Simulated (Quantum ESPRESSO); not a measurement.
YSb:

```
Sb Y
1.0
     0.00000    3.09500    3.09500
     3.09500    0.00000    3.09500
     3.09500    3.09500    0.00000
Sb Y
1 1
Direct
  0.00000 0.00000 0.00000
  0.50000 0.50000 0.50000
```

Base run:

```yaml
Program: Quantum ESPRESSO 7.5
Functional: PBEsol
Potentials_or_basis: GBRV 1.5 PBEsol
Cutoff: 612 eV
Density_cutoff: 4898 eV
k_mesh: 8 × 8 × 8
Occupations: fermi-dirac, width 0.05 eV
Spin: no spin polarisation
```

Its results: band gap on the k mesh none (metal or under the smearing width); pressure -2.3 GPa.

**Question.** The run is repeated on the same cell with these changes: functional from PBEsol to LDA; potentials or basis from GBRV 1.5 PBEsol to GBRV 1.5 LDA. What comes out?

**Answer.** Band gap on the k mesh none (metal or under the smearing width); pressure -4.0 GPa.

Caveats: spin-orbit coupling is left out, which moves the levels of the heavy elements.

Wall-clock times with 2 atoms in the input: LDA band structure, 42 s on 2 MPI ranks of Arm Neoverse V2; PBEsol band structure, 45 s on 2 MPI ranks of Arm Neoverse V1. Each time covers all that its run computed. The hosts were shared with other jobs, which can slow a run.
